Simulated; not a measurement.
# Band structure of CsBr

```xyz
2
Lattice="4.2860 0.0000 0.0000 0.0000 4.2860 0.0000 0.0000 0.0000 4.2860" Properties=species:S:1:pos:R:3 pbc="T T T"
Cs    0.0000    0.0000    0.0000
Br    2.1430    2.1430    2.1430
```

Atom numbers follow the list: Cs1, Br2.

The cell is COD entry 9008788, as deposited and not checked against the literature; nothing was relaxed. It is an old determination, and later ones may differ.

No spin–orbit coupling, which matters for the heavy atoms here.

These are results of DFT, r2SCAN, all-electron LAPW, scalar-relativistic, not measurements.

Numerical set-up: a Γ-centred 6×6×6 k mesh, Fermi–Dirac smearing of 0.03 eV, basis error target 0.25 meV/atom, no spin polarisation.

Points in fractions of the reciprocal vectors of this cell: Γ (0, 0, 0), X (0, 0.5, 0), M (0.5, 0.5, 0), R (0.5, 0.5, 0.5). The path runs Γ–X–M–Γ–R–X–R–M. Energies are in eV from the top of the valence band; (×n) counts levels within 4 meV of each other, which need not be degenerate by symmetry.

(1) Is there a gap, and where are the band edges?

(2) List the levels between -5 and 5 eV at the symmetry points.

## Answers

(1) 5.30 eV, direct at Γ.

(2) 
Γ: 0.00 (×3)
X: -1.30, -0.21 (×2)
M: -0.58 (×2), -0.01
R: -1.18 (×3)

The run behind this (2 atoms in its input) needed 11 s of wall time on one thread of Arm Neoverse V1, with a peak memory of 0.37 GiB. Command: `dft run input.yaml --threads 1 --pin off --max-ram 2048MiB --backend cpu --events-out ev --progress --plain --runs-dir out`. The host was shared with other jobs. The program was a development build.
